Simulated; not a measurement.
BaFeO3:

```
Ba Fe O
1.0
     4.02000    0.00000    0.00000
     0.00000    4.02000    0.00000
     0.00000    0.00000    4.02000
Ba Fe O
1 1 3
Direct
  0.00000 0.00000 0.00000
  0.50000 0.50000 0.50000
  0.50000 0.00000 0.50000
  0.00000 0.50000 0.50000
  0.50000 0.50000 0.00000
```

Program: an electronic-structure code. Alike in all runs: level PBEsol; potentials or basis built-in PAW; cell as given; cutoff (eV) 420; smearing fermi-dirac 0.05 eV. Hardware: 2 threads of AMD EPYC 9R45 96-Core Processor (Zen 5), with other jobs on the host.

Q: Order these runs on this cell by their wall time, lowest first.
A. task band structure; spin collinear, ferromagnetic start; k mesh 7 × 7 × 7; points for each segment of the path 14
B. task single point; spin collinear, program default start; fixed moment (μB) 0.0; k mesh 6 × 6 × 6
C. task band structure; spin non-collinear, ferromagnetic start, SOC; k mesh 7 × 7 × 7; points for each segment of the path 14

A: B (1.1 s), A (3.8 s), C (21 s).

Caveats: a cell with one magnetic atom can't hold antiferromagnetic order, which such compounds often take (some runs); the total moment is fixed, so each spin has its own Fermi level (some runs).
